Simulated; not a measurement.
A run of the program:

The input input.yaml:

```yaml
crystal:
  lattice:
    - [4.1681106533, 0.0, 0.0]
    - [-2.0840553266, 3.6096897115, 0.0]
    - [0.0, 0.0, 6.83999007]
  atoms:
    - { symbol: In, position: [0.3333333333, 0.6666666667, 0.00019625] }
    - { symbol: In, position: [0.6666666667, 0.3333333333, 0.50019625] }
    - { symbol: P, position: [0.3333333333, 0.6666666667, 0.37480475] }
    - { symbol: P, position: [0.6666666667, 0.3333333333, 0.87480475] }
hamiltonian:
  xc: r2scan
  pseudopotentials: { kind: paw_fr }
magnetization:
  noncollinear: true
  spin_orbit: true
kpoints:
  mp_grid: { grid: [7, 7, 4] }
  band_path:
    path:
      - [[0.0, 0.0, 0.0], [0.5, 0.0, 0.0], [0.3333333333, 0.3333333333, 0.0], [0.0, 0.0, 0.0], [0.0, 0.0, 0.5], [0.5, 0.0, 0.5], [0.3333333333, 0.3333333333, 0.5], [0.0, 0.0, 0.5]]
      - [[0.5, 0.0, 0.5], [0.5, 0.0, 0.0]]
      - [[0.3333333333, 0.3333333333, 0.0], [0.3333333333, 0.3333333333, 0.5]]
    npoints: 14
scf:
  occupations: { method: fermi_dirac, width: 0.05 }
  n_extra_bands: 10
output:
  forces: true
  stress: true
  eigenvalues: true
  fatbands: true
```

Potentials or basis: built-in PAW.

Command:

```console
$ dft run input.yaml --threads 2 --pin off --max-ram 5120MiB --backend cpu --events-out ev --progress --plain --runs-dir out
```

Hardware: 2 threads of Arm Neoverse V1, with other jobs on the host.

Q: Estimate the wall time of this run.

A: Wall time 2.9 min on 2 threads of Arm Neoverse V1, with other jobs on the host, peak memory 1.1 GiB. Counts: scf iterations 7, plane waves 2623, k points 24, bands 46.
